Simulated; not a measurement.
**Relaxing CaCo2Ge2**

Theory: DFT PBE, scalar-relativistic, plane waves, PAW. Cutoff 420 eV, Γ-centred k mesh, Gaussian smearing, no spin polarisation in the final step.

The start is a database structure of CaCo2Ge2, space group I4/mmm (No. 139).

```yaml
crystal:
  lattice:
    - [-1.97030, 1.97030, 5.13864]
    - [1.97030, -1.97030, 5.13864]
    - [1.97030, 1.97030, -5.13864]
  atoms:
    - { symbol: Ca, position: [0.00000, 0.00000, 0.00000] }
    - { symbol: Co, position: [0.25000, 0.75000, 0.50000] }
    - { symbol: Co, position: [0.75000, 0.25000, 0.50000] }
    - { symbol: Ge, position: [0.36710, 0.36710, 0.00000] }
    - { symbol: Ge, position: [0.63290, 0.63290, 0.00000] }
```

Steps on the 14×14×14 mesh (5 atoms). 4 of 5 steps are shown, and the free energy counts from the last. Trial steps that were taken back and renewals of the plane-wave basis can be among the rows.

| step | ΔF (meV/atom) | V (Å³/atom) | P (GPa) | largest force component (eV/Å) |
| --- | --- | --- | --- | --- |
| 1 | 5.1 | 15.96 | 3.33 | 0.404 |
| 2 | 0.9 | 16.27 | 0.89 | 0.206 |
| 3 | 0.2 | 16.34 | 0.05 | 0.025 |
| 5 | 0.0 | 16.34 | 0.01 | 0.000 |

A final relaxation ran on a 14×14×14 mesh. The relaxed crystal, I4/mmm (No. 139):

```cif
data_structure
_symmetry_space_group_name_H-M 'I4/mmm'
_symmetry_Int_Tables_number 139
_cell_length_a 3.9706
_cell_length_b 3.9706
_cell_length_c 10.3655
_cell_angle_alpha 90.000
_cell_angle_beta 90.000
_cell_angle_gamma 90.000
_cell_volume 163.42
loop_
_atom_site_label
_atom_site_type_symbol
_atom_site_symmetry_multiplicity
_atom_site_Wyckoff_symbol
_atom_site_fract_x
_atom_site_fract_y
_atom_site_fract_z
_atom_site_occupancy
Ca1 Ca 2 a 0.00000 0.00000 0.00000 1
Co1 Co 4 d 0.50000 0.00000 0.25000 1
Ge1 Ge 4 e 0.00000 0.00000 0.36861 1
```

- Volume per atom: 16.34 Å³
- Density: 6.16 g/cm³
- Energy over the elements: -0.47 eV/atom
- Gap on the 14×14×14 mesh: 0 eV (a metal)

Formation energies are uncorrected and refer to the elements' standard structures at the same level.

The final run used a 14×14×14 mesh on its 5-atom cell and 0.10 eV smearing. The k mesh leaves about 4 meV/atom of noise in metals.

Symmetry constrained the relaxation, so the result can be a saddle point.

Cost: 2 runs of about 6.4 core-minutes in all, on Arm Neoverse V1 (shared hosts).